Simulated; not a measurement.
The system is YSb.

```
Sb Y
1.0
     0.00000    3.09500    3.09500
     3.09500    0.00000    3.09500
     3.09500    3.09500    0.00000
Sb Y
1 1
Direct
  0.00000 0.00000 0.00000
  0.50000 0.50000 0.50000
```

- Program: an electronic-structure code
- Task: relaxation of cell and atoms
- Functional: PBEsol
- Potentials or basis: all-electron LAPW, scalar-relativistic
- Basis error allowed: 0.001 eV/atom
- k mesh: 8 × 8 × 8
- Occupations: fermi-dirac, width 0.05 eV
- Spin: no spin polarisation

At the start: volume 29.65 Å³/atom.

Question: Where does the relaxation end?

Answer: Over 5 steps the energy falls by 7.0 meV/atom and the volume is 28.63 Å³/atom (-3.4 %); space group Fm-3m (No. 225, to 0.05 Å).

Step by step:
| step | energy change (eV) | largest force (eV/Å) | volume (Å³) |
| --- | --- | --- | --- |
| 1 | 0.0000 | 0.0000 | 59.29 |
| 2 | -0.0053 | 0.0000 | 55.74 |
| 3 | -0.0139 | 0.0000 | 57.34 |
| 4 | -0.0139 | 0.0000 | 57.27 |
| 5 | -0.0139 | 0.0000 | 57.27 |

Final structure:
```
Sb Y
1.0
     0.00000    3.05930    3.05930
     3.05930    0.00000    3.05930
     3.05930    3.05930    0.00000
Sb Y
1 1
Direct
  0.00000 0.00000 0.00000
  0.50000 0.50000 0.50000
```

Time and hardware: the PBEsol cell relaxation behind this (2 atoms in its input) needed 23 s on one thread of Arm Neoverse V2, with a peak memory of 0.31 GiB. Command: `dft run input.yaml --threads 1 --pin off --max-ram 3072MiB --backend cpu --events-out ev --progress --plain --runs-dir out`. The host was shared, and the program was a development build.
